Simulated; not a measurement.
## SCF log, AlCuTe₂

AlCuTe₂ is taken as an experimental structure (space group I-42d), 8 atoms in the cell. Sizeable forces remain on the atoms, so the positions aren't those of the computed minimum. Source: COD entry 1542203, which need not be the ambient phase.

Method: DFT, LDA+U, PAW, plane waves, scalar-relativistic in a development build ahead of 0.2.0.

Input:

```yaml
crystal:
  lattice:
    - [-2.988, 2.988, 5.902]
    - [2.988, -2.988, 5.902]
    - [2.988, 2.988, -5.902]
  atoms:
    - { symbol: Te, position: [0.375, 0.375, 0.5] }
    - { symbol: Te, position: [0.625, 0.125, 0.0] }
    - { symbol: Te, position: [0.875, 0.875, 0.5] }
    - { symbol: Te, position: [0.125, 0.625, 0.0] }
    - { symbol: Cu, position: [0.0, 0.0, 0.0], spin: 1.0 }
    - { symbol: Cu, position: [0.75, 0.25, 0.5], spin: 1.0 }
    - { symbol: Al, position: [0.5, 0.5, 0.0] }
    - { symbol: Al, position: [0.25, 0.75, 0.5] }
  symmetry: { detect: false, time_reversal: true }
magnetization:
  spin_polarized: true
hamiltonian:
  xc: lda
  pseudopotentials: { kind: paw }
  hubbard:
    sites:
      - { site: 4, l: d, u_eff: 4.0, starting_ns: [{ spin: up, occupation_matrix: s4up }, { spin: down, occupation_matrix: s4down }] }
      - { site: 5, l: d, u_eff: 4.0, starting_ns: [{ spin: up, occupation_matrix: s5up }, { spin: down, occupation_matrix: s5down }] }
    occupation_matrices:
      s4up:
        matrix:
          - [0.999999, 0.0, 0.0, 0.0, 0.0]
          - [0.0, 0.999999, 0.0, 0.0, 0.0]
          - [0.0, 0.0, 0.999999, 0.0, 0.0]
          - [0.0, 0.0, 0.0, 0.999999, 0.0]
          - [0.0, 0.0, 0.0, 0.0, 0.999999]
      s4down:
        matrix:
          - [0.999999, 0.0, 0.0, 0.0, 0.0]
          - [0.0, 0.999999, 0.0, 0.0, 0.0]
          - [0.0, 0.0, 0.999999, 0.0, 0.0]
          - [0.0, 0.0, 0.0, 0.999999, 0.0]
          - [0.0, 0.0, 0.0, 0.0, 0.999999]
      s5up:
        matrix:
          - [0.999999, 0.0, 0.0, 0.0, 0.0]
          - [0.0, 0.999999, 0.0, 0.0, 0.0]
          - [0.0, 0.0, 0.999999, 0.0, 0.0]
          - [0.0, 0.0, 0.0, 0.999999, 0.0]
          - [0.0, 0.0, 0.0, 0.0, 0.999999]
      s5down:
        matrix:
          - [0.999999, 0.0, 0.0, 0.0, 0.0]
          - [0.0, 0.999999, 0.0, 0.0, 0.0]
          - [0.0, 0.0, 0.999999, 0.0, 0.0]
          - [0.0, 0.0, 0.0, 0.999999, 0.0]
          - [0.0, 0.0, 0.0, 0.0, 0.999999]
basis:
  ecutwfc: 420
kpoints:
  mp_grid: { grid: [4, 4, 5] }
scf:
  occupations: { method: fermi_dirac, width: 0.05 }
  lower_state_search: "off"
  max_iter: 200
output:
  forces: true
  stress: true
```

What the program printed (shortened):

```
Te: projections on atomic orbitals take those of the free atom [Kr] 4d10 5s2 5p4, of charge +0.00 (hamiltonian.pseudopotentials.projection_atoms); the dataset's partial waves leave at most 7.8e-6 of an orbital's norm unspanned inside its sphere
Cu: projections on atomic orbitals take those of the free atom [Ne] 3s2 3p6 3d10 4s1, of charge +0.00 (hamiltonian.pseudopotentials.projection_atoms); the dataset's partial waves leave at most 2.0e-6 of an orbital's norm unspanned inside its sphere
Al: projections on atomic orbitals take those of the free atom [Ne] 3s2 3p1, of charge +0.00 (hamiltonian.pseudopotentials.projection_atoms); the dataset's partial waves leave at most 3.3e-8 of an orbital's norm unspanned inside its sphere
Pseudopotentials: kind: paw
Pseudopotential: Te, paw, valence charge 16, recommended cutoff 420 eV (normal), Te.paw
Pseudopotential: Cu, paw, valence charge 19, recommended cutoff 420 eV (normal), Cu.paw
Pseudopotential: Al, paw, valence charge 3, recommended cutoff 420 eV (normal), Al.paw
Functional definition: SPW92
Crystal: 8 atoms, lattice volume = 210.776 Å³
Basis set: ecut = 420 eV, 4127 PW (Γ)
Bands: 66, of which v1, the nominal top of the filled ones, is band 54 counted from 1 (53 counted from 0)
Symmetry: 1 space group operations
k-points: 42 of 80 (time reversal used)
Non-local potential: Te, projectors of the file, l = 0: 2, l = 1: 2, l = 2: 2, l = 3: 2
Non-local potential: Cu, projectors of the file, l = 0: 3, l = 1: 2, l = 2: 3, l = 3: 1
Non-local potential: Al, projectors of the file, l = 0: 2, l = 1: 2, l = 2: 1
PAW frozen core: Te, regenerated for the run's functional, and the local potential with it (the file was generated under x = pbe(κ = 0.804, μ = 0.2195149727645171), c = pbe(β = 0.06672455060314922))
PAW frozen core: Cu, regenerated for the run's functional, and the local potential with it (the file was generated under x = pbe(κ = 0.804, μ = 0.2195149727645171), c = pbe(β = 0.06672455060314922))
PAW frozen core: Al, regenerated for the run's functional, and the local potential with it (the file was generated under x = pbe(κ = 0.804, μ = 0.2195149727645171), c = pbe(β = 0.06672455060314922))
Initial density: superposition of atomic densities (chi_scale 0.1, normalization cell)
Starting moments: Σ|m| = 2 μB on 2 of 8 sites
Initial wavefunctions: pseudopotential atomic-orbital guess
Functional: x = slater, c = lda
SCF iter   1: F=—  HF=-41448.479294 eV  |F-HF|=—  |Δ(HF+E_count)|=         —  Δρ=6.88e-2 (↑6.88e-2 ↓2.13e-2)  dr2=4.95e0  dr2_m=3.41e0  M=0.000 μB ∫|m|=0.404 μB  β_m=0.30  ethr=3.10e-3  ⟨swp⟩=7.7  Hψ=22921  notcnv=0  defer=21
preconditioner: auto → Resta (q_TF=auto, 2.441 Å⁻¹)  ε∞=5.9  [insulator: Δε(μ)=1.241 eV  Ē_g=8.361 eV  σ=0.050 eV  W_gap=1.00  n_scr=60 (ndim 8)  ℏωp=18.4 eV  f_vac=0.008  D(μ)=0.00/eV (n_scr^D=0)  ε∞_Penn≈5.9]
spin=Collinear: Resta preconditioning applied to the charge; magnetization (m = ρ↑ − ρ↓) channel mixes plain (no charge-response kernel on spin).
SCF iter   2: F=—  HF=-41447.928227 eV  |F-HF|=—  |Δ(HF+E_count)|=   5.51e-1  Δρ=3.41e-2 (↑3.28e-2 ↓3.41e-2)  dr2=8.20e-1  dr2_m=1.99e0  M=0.000 μB ∫|m|=0.229 μB  β_m=0.30  ethr=3.10e-3  ⟨swp⟩=2.0  Hψ=8598  notcnv=0  defer=419
SCF iter   3: F=—  HF=-41447.844034 eV  |F-HF|=—  |Δ(HF+E_count)|=   8.42e-2  Δρ=2.78e-2 (↑2.78e-2 ↓2.08e-2)  dr2=5.42e-1  dr2_m=1.04e0  M=0.000 μB ∫|m|=0.182 μB  β_m=0.30  ethr=7.60e-4  ⟨swp⟩=2.0  Hψ=8040  notcnv=0  defer=470
SCF iter   4: F=—  HF=-41447.722134 eV  |F-HF|=—  |Δ(HF+E_count)|=   1.22e-1  Δρ=1.87e-2 (↑1.55e-2 ↓1.87e-2)  dr2=2.65e-2  dr2_m=5.63e-1  M=0.000 μB ∫|m|=0.129 μB  β_m=0.30  ethr=5.02e-4  ⟨swp⟩=2.0  Hψ=7663  notcnv=0  defer=470
SCF iter   5: F=—  HF=-41447.754474 eV  |F-HF|=—  |Δ(HF+E_count)|=   3.23e-2  Δρ=1.42e-2 (↑1.08e-2 ↓1.42e-2)  dr2=2.34e-2  dr2_m=3.01e-1  M=0.000 μB ∫|m|=0.097 μB  β_m=0.30  ethr=2.45e-5  ⟨swp⟩=1.6  Hψ=6426  notcnv=0  defer=441
SCF iter   6: F=—  HF=-41447.766721 eV  |F-HF|=—  |Δ(HF+E_count)|=   1.22e-2  Δρ=9.59e-3 (↑9.59e-3 ↓8.65e-3)  dr2=1.31e-3  dr2_m=1.61e-1  M=0.000 μB ∫|m|=0.073 μB  β_m=0.30  ethr=2.17e-5  ⟨swp⟩=2.3  Hψ=8060  notcnv=0  defer=441
SCF iter   7: F=—  HF=-41447.776331 eV  |F-HF|=—  |Δ(HF+E_count)|=   9.61e-3  Δρ=7.14e-3 (↑7.14e-3 ↓6.22e-3)  dr2=1.12e-3  dr2_m=8.62e-2  M=0.000 μB ∫|m|=0.055 μB  β_m=0.30  ethr=1.22e-6  ⟨swp⟩=2.0  Hψ=7123  notcnv=0  defer=441
SCF iter   8: F=—  HF=-41447.782064 eV  |F-HF|=—  |Δ(HF+E_count)|=   5.73e-3  Δρ=5.18e-3 (↑5.18e-3 ↓4.62e-3)  dr2=4.78e-4  dr2_m=4.64e-2  M=0.000 μB ∫|m|=0.042 μB  β_m=0.30  ethr=1.04e-6  ⟨swp⟩=2.0  Hψ=9639  notcnv=0  defer=441
Mixer restart at iter 8: flushing history
spin-set hold released at iteration 8 (site moments contracting): the magnetisation degrees of freedom join the quasi-Newton model from the next iteration; the mixer history was flushed
SCF iter   9: F=—  HF=-41447.784454 eV  |F-HF|=—  |Δ(HF+E_count)|=   2.39e-3  Δρ=3.72e-3 (↑3.72e-3 ↓3.48e-3)  dr2=1.14e-4  dr2_m=2.50e-2  M=0.000 μB ∫|m|=0.032 μB  β_m=0.65  ethr=4.43e-7  ⟨swp⟩=1.5  Hψ=5950  notcnv=0  defer=441
SCF iter  10: F=—  HF=-41447.787556 eV  |F-HF|=—  |Δ(HF+E_count)|=   3.10e-3  Δρ=4.30e-4 (↑4.30e-4 ↓3.68e-4)  dr2=7.87e-4  dr2_m=4.40e-6  M=-0.000 μB ∫|m|=0.003 μB  β_m=0.49  ethr=1.05e-7  ⟨swp⟩=2.7  Hψ=9403  notcnv=0  defer=441
SCF iter  11: F=—  HF=-41447.787297 eV  |F-HF|=—  |Δ(HF+E_count)|=   2.59e-4  Δρ=8.71e-5 (↑7.34e-5 ↓8.71e-5)  dr2=2.25e-5  dr2_m=3.07e-6  M=-0.000 μB ∫|m|=0.002 μB  β_m=0.62  ethr=1.05e-7  ⟨swp⟩=2.6  Hψ=9825  notcnv=0  defer=441
SCF iter  12: F=—  HF=-41447.787291 eV  |F-HF|=—  |Δ(HF+E_count)|=   6.30e-6  Δρ=4.24e-5 (↑2.93e-5 ↓4.24e-5)  dr2=4.95e-6  dr2_m=7.26e-7  M=-0.000 μB ∫|m|=0.001 μB  β_m=0.81  ethr=2.09e-8  ⟨swp⟩=2.0  Hψ=6338  notcnv=0  defer=441
SCF iter  13: F=—  HF=-41447.787292 eV  |F-HF|=—  |Δ(HF+E_count)|=   1.29e-6  Δρ=4.25e-6 (↑3.32e-6 ↓4.25e-6)  dr2=8.63e-8  dr2_m=2.89e-9  M=0.000 μB ∫|m|=0.000 μB  β_m=0.74  ethr=9.26e-11  ⟨swp⟩=3.8  Hψ=19628  notcnv=0
iter 14 did not close the SCF: its close was put off for a magnetic moment that had not settled (scf_convergence_deferred on its scf_iter line)
SCF iter  14: F=-41447.787292 eV  HF=-41447.787292 eV  |F-HF|=3.76e-9  |Δ(HF+E_count)|=  2.76e-10  Δρ=2.13e-6 (↑2.13e-6 ↓1.81e-6)  dr2=1.84e-8  dr2_m=7.98e-10  M=0.000 μB ∫|m|=0.000 μB  β_m=0.87  ethr=7.99e-11  ⟨swp⟩=4.0  Hψ=16520  notcnv=0
SCF iter  15: F=-41447.787292 eV  HF=-41447.787292 eV  |F-HF|=2.96e-9  |Δ(HF+E_count)|=   1.05e-8  Δρ=6.81e-7 (↑6.81e-7 ↓6.71e-7)  dr2=2.66e-9  dr2_m=2.60e-11  M=0.000 μB ∫|m|=0.000 μB  ethr=1.70e-11  ⟨swp⟩=1.8  Hψ=15666  notcnv=0
WARN: the starting moments were not kept: the SCF closed with an absolute magnetisation of 7.8e-6 μB, where they sum to 2 μB in size (2 sites). That is at most 0.1 of that sum. Measured as dr2_m measures the in/out step, that magnetisation stands 3.9e-12 eV from none, at or under the dr2_threshold of 1.0e-7 eV: it is no larger than a step whose dr2_m would equal this threshold. The system may hold no moment; this SCF shows only that its start led to no more than that. [...]
SCF 1 converged in 15 iterations: F = -41447.787292 eV  dr2 = 2.66e-9
  greatest PAW one-centre occupation: 1.000 electrons in one spin orbital (limit 2), on the Cu atom at site 5 (counted from 0), in its partial waves of l = 0
SCF converged after 15 iterations
Magnetization: 0.0000 μB (54.0000 up, 54.0000 down)
Absolute magnetization: 0.0000 μB (∫|ρ↑−ρ↓|, with the PAW one-centre terms)
Spin contamination: 0.0000 ħ² per cell (⟨S²⟩ above its minimum at these occupations)
Per-site moments (μB) at R_I (Å): [(3.3661e-7, 1.0630), (3.3643e-7, 1.0630), (3.3650e-7, 1.0630), (3.3660e-7, 1.0630), (-9.4654e-8, 1.0630), (-1.1418e-7, 1.0630), (-1.2491e-7, 1.0630), (-1.2495e-7, 1.0630)]
Free energy (F): -41447.787292 eV
Harris-Foulkes:  -41447.787292 eV  (|F-HF|=2.96e-9)
Internal energy: -41447.787292 eV  (E = F + TS)
E sigma→0 (E₀):  -41447.787292 eV
Fermi energy:    8.489342 eV
--- Per-component energies (eV) ---
  E_band       = -2117.136889
  E_kinetic    = 1380.085209
  E_local      = -18349.022598  (includes V_loc(G=0)·N_el)
  E_nonlocal   = -383.186678
  E_hartree    = 9232.881549
  E_xc         = -750.447709
  E_vxc        = -707.021501  (∫ρ·V_xc dr)
  E_hubbard    = 0.389817  (on-site DFT+U / exact-exchange correction)
  E_vhub       = -38.826503  (the Hubbard potential's part of the band-sum identity)
  E_paw        = -22136.810264  (= ΣΔE_a)
  E_vpaw       = -2484.927606  (= ΣTr[D̂ρ^β])
  E_aug_tail   = -0.000355  (compensation charges beyond the density's cutoff)
  E_ewald      = -10445.401662
  E_core_change = 3.725398  (= ΣΔE_core)
  E_smearing   = -0.000000  (= −TS)
  E_closure    = -0.000000  (closes the sum)
  Σ components = -41447.787292   (vs F -41447.787292, Δ=0.00e0)
--- Specified on-site occupations, and those of the state reported ---
  electrons in the specified blocks: 20.0000 specified, 19.8031 found
  site 5 (l=d) ↓: largest change of an orbital's occupation 0.0119; electrons 5.0000 specified, 4.9508 found; spectral distance 0.0225
  site 5 (l=d) ↑: largest change of an orbital's occupation 0.0119; electrons 5.0000 specified, 4.9508 found; spectral distance 0.0225
  site 4 (l=d) ↓: largest change of an orbital's occupation 0.0119; electrons 5.0000 specified, 4.9508 found; spectral distance 0.0225
  site 4 (l=d) ↑: largest change of an orbital's occupation 0.0119; electrons 5.0000 specified, 4.9508 found; spectral distance 0.0225
--- Forces (eV/Å), atoms counted from 1 ---
  atom   1  Te    -0.58031142     0.00047603     0.00037199
  atom   2  Te    -0.00054723     0.57982640     0.00041572
  atom   3  Te     0.57982650    -0.00055623     0.00042586
  atom   4  Te     0.00046677    -0.58031157     0.00036185
  atom   5  Cu     0.00013705     0.00015556    -0.00042709
  atom   6  Cu     0.00015560     0.00013709    -0.00042703
  atom   7  Al     0.00009245     0.00018026    -0.00036070
  atom   8  Al     0.00018027     0.00009245    -0.00036071
  max |Σ_I F_I| component: 1.17e-7 eV/Å
--- Stress (GPa, compression-positive) ---
        0.047489      -0.005174      -0.002098
       -0.005174       0.047489      -0.002098
       -0.002098      -0.002098       0.077384
  P = ⅓ Tr σ = 0.0575 GPa (0.575 kbar)
```

The mesh has less symmetry than the lattice, which lowers the symmetry of the run. The program warns that the starting moments weren't kept.

The run took 93 s on 2 threads of Arm Neoverse V2, with other jobs on the host, peak memory 1.1 GiB.
